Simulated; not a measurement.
# SrCoO3, relaxed, part 2 of 2

Wanted: the geometry at rest of SrCoO3 (a borrowed structure type, volume estimated), relaxing cell and atoms, and its electronic structure there.

DFT, PBE, spin-orbit coupling, plane waves, PAW. Relaxing cell and atoms. Earlier steps stand in the parts before.

## Step 5: Who holds the electrons, and the spin

By element, from the tables in the log (a charge is positive for electrons lost): Löwdin charges also hold the electrons that the projection spills.

| element | atoms | Bader charge (e) | Bader volume (Å³) | Löwdin charge (e) | Bader moment, size (μB) |
| --- | --- | --- | --- | --- | --- |
| O | 3 | -1.05 | 11.3 | -0.88 | 0.19 |
| Co | 1 | +1.56 | 7.1 | +1.29 | 1.80 |
| Sr | 1 | +1.60 | 15.0 | +1.71 | 0.02 |

The Löwdin projection spills 0.8 % of the electrons and depends on the orbitals chosen; where it disagrees with Bader's partition, neither is an observable.

The main site moments: Co4 along (0.00, 0.00, 1.00).

## Step 6: Real-space fields

Maps in the plane spanned by b and c at height 0.000 along a (axes of the input's cell), one cell: b runs left to right (12 points from zero), c bottom to top (12 points), 90° apart. These are the smooth PAW fields, not the true ones near the nuclei. The spin map shows the z component.

Valence density. Ten steps from '0' (0.04 e/Å³) to '9' (56.70 e/Å³), finer at the low end (step k begins (100^(k/10) - 1)/99 of the way up):
```
762124542126
321012221012
110000000001
221000000012
442000000024
552000000025
442000000024
221000000012
110000000001
321012221012
762124542126
973124542137
```

Spin density. Values in e/Å³, 12 rows by 12 columns:
```
 2.67  1.14  0.20  0.02 -0.01  0.09  0.31  0.09 -0.01  0.02  0.20  1.14
 0.28  0.20  0.06  0.00  0.00  0.04  0.08  0.04  0.00  0.00  0.06  0.20
 0.02  0.02  0.00  0.00  0.00  0.01  0.02  0.01  0.00  0.00  0.00  0.02
-0.02 -0.01  0.00  0.00  0.00  0.00  0.01  0.00  0.00  0.00  0.00 -0.01
-0.02  0.09  0.04  0.01  0.00  0.00  0.00  0.00  0.00  0.01  0.04  0.09
 0.27  0.31  0.08  0.02  0.01  0.00  0.00  0.00  0.01  0.02  0.08  0.31
-0.02  0.09  0.04  0.01  0.00  0.00  0.00  0.00  0.00  0.01  0.04  0.09
-0.02 -0.01  0.00  0.00  0.00  0.00  0.01  0.00  0.00  0.00  0.00 -0.01
 0.02  0.02  0.00  0.00  0.00  0.01  0.02  0.01  0.00  0.00  0.00  0.02
 0.28  0.20  0.06  0.00  0.00  0.04  0.08  0.04  0.00  0.00  0.06  0.20
 2.67  1.14  0.20  0.02 -0.01  0.09  0.31  0.09 -0.01  0.02  0.20  1.14
 8.09  2.67  0.28  0.02 -0.02 -0.02  0.27 -0.02 -0.02  0.02  0.28  2.67
```

Atoms within 0.2 Å of the plane, in fractions of b and c: O at (0.50, 0.00), O at (0.00, 0.50), Co at (0.00, 0.00).

Along short contacts, where the density is least:

| contact | length (Å) | minimum at (fraction) | density (e/Å³) |
| --- | --- | --- | --- |
| Sr5–O3 | 2.707 | 0.53 | 0.158 |

```
fraction  Sr5–O3
     0.2     2.6
     0.3    1.29
     0.4   0.387
     0.5    0.16
     0.6    0.24
     0.7   0.716
     0.8    2.59
```

(Smooth valence density in e/Å³ at fractions of each contact.)

## Step 7: Results

This closing draws on all 2 parts.

| quantity | value |
| --- | --- |
| moves | 6 |
| energy gained | 5.9 meV/atom |
| largest move | 0.00 Å |
| space group (0.01 Å), before / after | Pm-3m / Pm-3m |
| cell | a = 3.829 Å, b = 3.829 Å, c = 3.830 Å, α = 90.00°, β = 90.00°, γ = 90.00° |
| volume | 11.23 Å³/atom (+4.1 %) |
| pressure at the end | 0.02 GPa |
| formation energy (elements from separate runs) | -1.69 eV/atom |
| character | metal |
| density of states, mean within 0.25 eV of the Fermi level | 3.9 per eV per cell |
| Bader charges | O -1.05, Co +1.56, Sr +1.60 e |
| net moment | 2.39 μB per cell |
| largest moment | 1.80 μB on Co (Bader basin) |

What this shows: The volume grew by 4.1 %, and the atoms end where they began within the cell; the energy fell by 5.9 meV per atom. With 8 symmetry operations imposed, the end may be a saddle point towards distortions that break them. Bands cross the Fermi level: a metal; within 0.25 eV of the Fermi level the density of states averages 3.9 per eV per cell, mostly Co d (58 %) and O p (38 %). For an open-shell oxide or halide, a metal at this level may be the functional's error. Against the elements' reference phases (O2 molecule, Co hcp, Sr fcc; separate runs with the same functional) the formation energy is -1.69 eV per atom, so it is bound against them, though other compounds may compete. Sr loses most charge (+1.60 e on average) and O gains most (-1.05 e).

A measured lattice constant a of SrCoO3 is 3.836 Å (quoted in “Control of Oxygen Vacancy Ordering in Brownmillerite Thin Films via Ionic Liquid Gating”, 2022, pmc:9047007); the calculated 3.829 Å misses it by -0.2 %. The calculation has no thermal expansion or zero-point motion, which count for tenths of a per cent.

Limits of this run: a 3d oxide or halide that comes out metallic without a U or exact exchange, which may be an insulator in nature; one start, so the state may not be the lowest.

Run time: the run behind this (5 atoms in its input) took 5.2 min on 2 threads of Arm Neoverse V2, with a peak memory of 0.65 GiB. Command: `dft run input.yaml --threads 2 --pin off --max-ram 2560MiB --backend cpu --events-out ev --progress --plain --runs-dir out`. The host was shared with other jobs. The program was a development build.
